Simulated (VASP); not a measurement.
# SiRh (P2_13) in VASP: optical spectrum with PBE

Aim: the optical spectrum of SiRh with PBE.

Everything below comes from runs of VASP 6.6.1. Logs are shortened: lines on timing, memory, paths and dates and some standing lists are left out, and cuts for length are marked.

## 1. The crystal as given

Symmetry: P2_13, No. 198, cubic system. Conventional cell: a = 4.673 Å, b = 4.673 Å, c = 4.673 Å, α = 90.00°, β = 90.00°, γ = 90.00°. Si (site symmetry 3) is surrounded by 7 Rh at 2.48 to 2.52 Å. Rh (site symmetry 3) is surrounded by 7 Si at 2.48 to 2.52 Å.

The cell comes from a database or a generator and needn't be the stable form of this composition.

## 2. Optical spectrum, PBE

Input file INCAR:

```
SYSTEM = SiRh
PREC = Accurate
ENCUT = 520
EDIFF = 1E-6
ISMEAR = 0
SIGMA = 0.05
LREAL = .FALSE.
LASPH = .TRUE.
NELM = 80
ALGO = Fast
ISIF = 2
LWAVE = .FALSE.
LCHARG = .FALSE.
GGA = PE
LOPTICS = .TRUE.
NBANDS = 62
NEDOS = 3000
CSHIFT = 0.05
WPLASMAI = 0
KPAR = 4
```

Input file KPOINTS:

```
Automatic mesh
0
G
  12 12 12
  0 0 0
```

Input file POSCAR:

```
SiRh                                    
1.0
    4.6730859025     -0.0000000000      0.0000000000
    0.0000000000      4.6730859025      0.0000000000
    0.0000000000      0.0000000000      4.6730859025
  Si              Rh            
     4     4
Direct
     0.1578159281642026    0.3421840718357974    0.6578159281642025
     0.3421840718357974    0.6578159281642025    0.1578159281642026
     0.6578159281642025    0.1578159281642026    0.3421840718357974
     0.8421840718357975    0.8421840718357975    0.8421840718357975
     0.8472685170986443    0.6527314829013557    0.3472685170986443
     0.6527314829013557    0.3472685170986443    0.8472685170986443
     0.3472685170986443    0.8472685170986443    0.6527314829013557
     0.1527314829013557    0.1527314829013557    0.1527314829013557
```

Potentials or basis: VASP PAW PBE potentials, release 64 (Si, Rh_pv).

On the command line:

```console
$ cat potpaw_PBE.64/Si/POTCAR potpaw_PBE.64/Rh_pv/POTCAR > POTCAR
$ mpirun -np 4 vasp_std > vasp.out
```

OUTCAR:

```text
SYSTEM = SiRh
   PREC = Accurate
   ENCUT = 520
   EDIFF = 1E-6
   ISMEAR = 0
   LREAL = .FALSE.
   LASPH = .TRUE.
   NELM = 80
   ISIF = 2
   GGA = PE

 ion  position               nearest neighbor table
   1  0.158  0.342  0.658-   6 2.48   7 2.48   8 2.48   5 2.51   7 2.52   8 2.52   6 2.52   2 2.89
                             2 2.89   3 2.89   4 2.89   3 2.89   4 2.89
   2  0.342  0.658  0.158-   5 2.48   7 2.48   8 2.48   6 2.51   5 2.52   7 2.52   8 2.52   1 2.89
                             1 2.89   3 2.89   3 2.89   4 2.89   4 2.89
   3  0.658  0.158  0.342-   5 2.48   6 2.48   8 2.48   7 2.51   6 2.52   5 2.52   8 2.52   1 2.89
                             4 2.89   2 2.89   2 2.89   1 2.89   4 2.89
   4  0.842  0.842  0.842-   5 2.48   6 2.48   7 2.48   8 2.51   6 2.52   5 2.52   7 2.52   2 2.89
                             3 2.89   1 2.89   3 2.89   1 2.89   2 2.89
   5  0.847  0.653  0.347-   2 2.48   3 2.48   4 2.48   1 2.51   3 2.52   4 2.52   2 2.52   8 2.89
                             6 2.89   6 2.89   8 2.89   7 2.89   7 2.89
   6  0.653  0.347  0.847-   1 2.48   3 2.48   4 2.48   2 2.51   1 2.52   3 2.52   4 2.52   8 2.89
                             5 2.89   5 2.89   7 2.89   7 2.89   8 2.89
   7  0.347  0.847  0.653-   1 2.48   2 2.48   4 2.48   3 2.51   2 2.52   1 2.52   4 2.52   8 2.89
                             8 2.89   5 2.89   6 2.89   6 2.89   5 2.89
   8  0.153  0.153  0.153-   1 2.48   2 2.48   3 2.48   4 2.51   2 2.52   1 2.52   3 2.52   5 2.89
                             6 2.89   7 2.89   7 2.89   5 2.89   6 2.89

  LATTYP: Found a simple cubic cell.
 ALAT       =     4.6730859025

  Lattice vectors:

 A1 = (   4.6730859025,   0.0000000000,   0.0000000000)
 A2 = (   0.0000000000,   4.6730859025,   0.0000000000)
 A3 = (   0.0000000000,   0.0000000000,   4.6730859025)

Analysis of symmetry for initial positions (statically):
=====================================================================
 Subroutine PRICEL returns:
 Original cell was already a primitive cell.

 Routine SETGRP: Setting up the symmetry group for a
 simple cubic supercell.

 Subroutine GETGRP returns: Found 12 space group operations
 (whereof  3 operations were pure point group operations)
 out of a pool of 48 trial point group operations.

The static configuration has the point symmetry C_3 .
 The point group associated with its full space group is T   .

Analysis of symmetry for dynamics (positions and initial velocities):
=====================================================================
 Subroutine PRICEL returns:
 Original cell was already a primitive cell.

 Routine SETGRP: Setting up the symmetry group for a
 simple cubic supercell.

 Subroutine GETGRP returns: Found 12 space group operations
 (whereof  3 operations were pure point group operations)
 out of a pool of 48 trial point group operations.

The dynamic configuration has the point symmetry C_3 .
 The point group associated with its full space group is T   .

 Subroutine INISYM returns: Found 12 space group operations
 (whereof  3 operations are pure point group operations),
 and found     1 'primitive' translations

----------------------------------------------------------------------------------------

                                     Primitive cell

  volume of cell :     102.0496

  direct lattice vectors                    reciprocal lattice vectors
     4.673085903  0.000000000  0.000000000     0.213991358  0.000000000  0.000000000
     0.000000000  4.673085903  0.000000000     0.000000000  0.213991358  0.000000000
     0.000000000  0.000000000  4.673085903     0.000000000  0.000000000  0.213991358

[... 129 lines left out ...]
  energy-cutoff  :      520.00
  volume of cell :      102.05
 maximum number of plane-waves:      2800
   NGX = 17   NGY = 17   NGZ = 17

 number of electron      76.0000031 magnetization

 Free energy of the ion-electron system (eV)
  ---------------------------------------------------
  ext. energy  EPLUGINS =         0.00000000
  ---------------------------------------------------
  free energy    TOTEN  =       -56.97227739 eV

  energy without entropy =      -56.97095775  energy(sigma->0) =      -56.97161757

 E-fermi :  12.5520     XC(G=0): -13.0740

 val. band max:       12.5343951258   @ k =   0.1667   0.0833   0.0833
 cond. band min:      12.5569158449   @ k =   0.5000   0.5000   0.0000
 fundamental gap:      0.0225207191
 Fermi energy:        12.5519900737

 k-point     1 :       0.0000    0.0000    0.0000
  band No.  band energies     occupation
      1     -34.2868      2.00000
      2     -34.2868      2.00000
      3     -34.2868      2.00000
      4     -34.2318      2.00000
      5     -34.2318      2.00000
      6     -34.2318      2.00000
[... 1261 lines left out ...]
     49      18.8778      0.00000
     50      19.4872      0.00000

 [... further k-points ...]

 [bands above 50 left out]

------------------------ aborting loop because EDIFF is reached ----------------------------------------

  FORCE on cell =-STRESS in cart. coord.  units (eV):
  Direction    XX          YY          ZZ          XY          YZ          ZX
  --------------------------------------------------------------------------------------
  -------------------------------------------------------------------------------------
  Total        4.4594095      4.4594095      4.4594095     -0.0000000     -0.0000000      0.0000000
  in kB       70.0126704     70.0126704     70.0126704     -0.0000000     -0.0000000      0.0000000
  external PRESSURE =      70.0126704 kB  Pullay stress =       0.0000000 kB

 VOLUME and BASIS-vectors are now :
 -----------------------------------------------------------------------------
  energy-cutoff  :      520.00
  volume of cell :      102.05
      direct lattice vectors                 reciprocal lattice vectors
     4.673085903  0.000000000  0.000000000     0.213991358  0.000000000  0.000000000
     0.000000000  4.673085903  0.000000000     0.000000000  0.213991358  0.000000000
     0.000000000  0.000000000  4.673085903     0.000000000  0.000000000  0.213991358

 POSITION                                       TOTAL-FORCE (eV/Angst)
 -----------------------------------------------------------------------------------
      0.73749      1.59906      3.07403        -0.015986      0.015986     -0.015986
      1.59906      3.07403      0.73749         0.015986     -0.015986     -0.015986
      3.07403      0.73749      1.59906        -0.015986     -0.015986      0.015986
      3.93560      3.93560      3.93560         0.015986      0.015986      0.015986
      3.95936      3.05027      1.62282        -0.012752      0.012752     -0.012752
      3.05027      1.62282      3.95936         0.012752     -0.012752     -0.012752
      1.62282      3.95936      3.05027        -0.012752     -0.012752      0.012752
      0.71373      0.71373      0.71373         0.012752      0.012752      0.012752
 -----------------------------------------------------------------------------------
    total drift:                                0.000000      0.000000     -0.000000

  FREE ENERGIE OF THE ION-ELECTRON SYSTEM (eV)
  ---------------------------------------------------
  free  energy   TOTEN  =       -56.9722773932 eV

  energy  without entropy=      -56.9709577451  energy(sigma->0) =      -56.97161757

 electrical conductivity sigma (Mega S m-1) (frequency dependency in vasprun.xml)
  --------------------------------------------------------------------------------------
       0.003       0.000      -0.000
       0.000       0.003       0.000
       0.000       0.000       0.003

  frequency dependent IMAGINARY DIELECTRIC FUNCTION (independent particle, no local field effects) density-density
     E(ev)      X         Y         Z        XY        YZ        ZX
  --------------------------------------------------------------------------------------------------------------
     0.00000     0.00000     0.00000     0.00000     0.00000     0.00000     0.00000
     0.75161    30.18677    30.18677    30.18677     0.00000     0.00000     0.00000
     1.50321    12.21493    12.21493    12.21493     0.00000     0.00000     0.00000
     2.25482    17.25695    17.25695    17.25695     0.00000     0.00000     0.00000
     3.00643    14.07491    14.07491    14.07491     0.00000     0.00000     0.00000
     3.75804    12.10680    12.10680    12.10680     0.00000     0.00000     0.00000
[... 92 lines left out ...]
    73.65751     0.00019     0.00019     0.00019     0.00000     0.00000     0.00000
    74.40912     0.00018     0.00018     0.00018     0.00000     0.00000     0.00000

  frequency dependent      REAL DIELECTRIC FUNCTION (independent particle, no local field effects) density-density
     E(ev)        X           Y           Z          XY          YZ          ZX
  --------------------------------------------------------------------------------------------------------------
     0.00000    49.60704    49.60704    49.60704     0.00000     0.00000     0.00000
     0.75161    50.95415    50.95415    50.95415    -0.00000     0.00000     0.00000
     1.50321     3.68708     3.68708     3.68708     0.00000    -0.00000    -0.00000
     2.25482    15.81325    15.81325    15.81325     0.00000     0.00000     0.00000
     3.00643     4.46555     4.46555     4.46555    -0.00000    -0.00000    -0.00000
     3.75804     4.86880     4.86880     4.86880    -0.00000    -0.00000    -0.00000
[... 92 lines left out ...]
    73.65751     0.88566     0.88566     0.88566     0.00000    -0.00000     0.00000
    74.40912     0.88849     0.88849     0.88849     0.00000    -0.00000     0.00000

  frequency dependent IMAGINARY DIELECTRIC FUNCTION (independent particle, no local field effects) current-current
     E(ev)      X         Y         Z        XY        YZ        ZX
  --------------------------------------------------------------------------------------------------------------
     0.00000   202.46296   202.46296   202.46296    -0.00000    -0.00000     0.00000
     0.75161    37.29542    37.29542    37.29542    -0.00000    -0.00000     0.00000
     1.50321    12.28317    12.28317    12.28317     0.00000    -0.00000    -0.00000
     2.25482    17.94590    17.94590    17.94590     0.00000    -0.00000    -0.00000
     3.00643    14.17466    14.17466    14.17466     0.00000     0.00000     0.00000
     3.75804    12.20694    12.20694    12.20694    -0.00000    -0.00000     0.00000
[... 92 lines left out ...]
    73.65751     0.00004     0.00004     0.00004     0.00000     0.00000    -0.00000
    74.40912     0.00003     0.00003     0.00003     0.00000     0.00000    -0.00000

  frequency dependent      REAL DIELECTRIC FUNCTION (independent particle, no local field effects) current-current
     E(ev)        X           Y           Z          XY          YZ          ZX
  --------------------------------------------------------------------------------------------------------------
     0.00000    41.45202    41.45202    41.45202     0.00000    -0.00000    -0.00000
     0.75161    46.65528    46.65528    46.65528    -0.00000    -0.00000    -0.00000
     1.50321     3.01674     3.01674     3.01674     0.00000     0.00000    -0.00000
     2.25482    15.04579    15.04579    15.04579    -0.00000     0.00000     0.00000
     3.00643     4.01146     4.01146     4.01146     0.00000     0.00000    -0.00000
     3.75804     4.55001     4.55001     4.55001    -0.00000     0.00000    -0.00000
[... 92 lines left out ...]
    73.65751     0.88567     0.88567     0.88567     0.00000     0.00000    -0.00000
    74.40912     0.88850     0.88850     0.88850     0.00000     0.00000    -0.00000
```

Wall time 2 min (4 MPI ranks of AMD EPYC 9R45 (Zen 5), shared host); peak memory 1.3 GiB.

What came out:

```yaml
Free_energy: -56.9723 eV
Pressure: 7.0 GPa
Largest_force: 0.028 eV/Å
Band_gap_on_the_k_mesh: none (metal or under the smearing width)
```

Forces on the atoms (eV/Å):
```
Si  -0.016  0.016 -0.016
Si   0.016 -0.016 -0.016
Si  -0.016 -0.016  0.016
Si   0.016  0.016  0.016
Rh  -0.013  0.013 -0.013
Rh   0.013 -0.013 -0.013
Rh  -0.013 -0.013  0.013
Rh   0.013  0.013  0.013
```

Dielectric function (mean over the directions given):
| energy (eV) | real part | imaginary part |
| --- | --- | --- |
| 0.30 | 32.96 | 8.06 |
| 0.98 | 27.71 | 36.57 |
| 1.65 | 10.86 | 10.73 |
| 2.33 | 14.48 | 19.22 |
| 3.01 | 4.47 | 14.07 |
| 3.68 | 5.00 | 12.59 |
| 4.36 | 6.18 | 12.05 |
| 5.04 | 2.91 | 11.64 |
| 5.71 | 3.08 | 11.90 |
| 6.39 | 0.87 | 12.64 |
| 7.07 | -0.67 | 12.16 |
| 7.74 | -3.48 | 8.87 |
| 8.42 | -3.37 | 8.02 |
| 9.09 | -3.88 | 6.04 |
| 9.77 | -3.13 | 5.46 |
| 10.45 | -3.03 | 4.39 |
| 11.12 | -2.82 | 3.66 |
| 11.80 | -2.72 | 3.64 |
| 12.48 | -2.73 | 3.20 |
| 13.15 | -2.86 | 2.82 |
| 13.83 | -2.70 | 2.05 |
| 14.51 | -2.53 | 1.65 |
| 15.18 | -2.27 | 1.19 |
| 15.86 | -2.11 | 0.92 |
| 16.54 | -1.75 | 0.49 |
| 17.21 | -1.47 | 0.32 |
| 17.89 | -1.18 | 0.24 |
| 18.56 | -0.95 | 0.14 |
| 19.24 | -0.75 | 0.07 |
| 19.99 | -0.56 | 0.06 |

Caveat: independent-particle spectra lack excitons; the intraband (Drude) part of a metal's response may be missing.
